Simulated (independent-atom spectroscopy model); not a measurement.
Simulated for a thin foil from relativistic binary-encounter-Bethe cross sections with tabulated yields, Coster-Kronig feeding and branching; no absorption or detector response. Only a fixed set of main lines is modelled (Kα, Kβ; from Sc Lℓ, Lη, Lα, Lβ1-4,6,15, Lγ1-3; from Gd Mα and Mβ, which are rough), and Siegbahn partners within 80 eV are merged at their weighted mean. Lines under 0.5 % are left out. Conditions: 80 keV beam, spectrum up to 40 keV.

Q: Which composition gives this spectrum?

```csv
energy (keV),relative intensity
1.185,61.0
1.217,24.3
2.307,100.0
2.464,6.2
5.362,3.7
6.050,1.1
6.054,89.6
6.687,7.6
6.713,39.6
6.832,10.8
6.867,0.87
7.102,15.2
7.790,6.9
8.098,4.5
```

In this model the signal per atom, relative to the largest, is 0.896 for the peak at 6.054, 1.00 for the peak at 2.307.

A. GdS
B. GdS₂
C. Gd₂S
D. Gd₂S₃

A: A. Assignments: 1.185 Gd Mα1,2, 1.217 Gd Mβ, 2.307 S Kα1,2, 2.464 S Kβ1,3, 5.362 Gd Lℓ, 6.050 Gd Lη, 6.054 Gd Lα1,2, 6.687 Gd Lβ4, 6.713 Gd Lβ1, 6.832 Gd Lβ3, 6.867 Gd Lβ6, 7.102 Gd Lβ2,15, 7.790 Gd Lγ1, 8.098 Gd Lγ2,3. Intensity over signal per atom gives Gd 89.6/0.896 ≈ 100, S 100.0/1.00 ≈ 100, in the ratio 1 : 1.
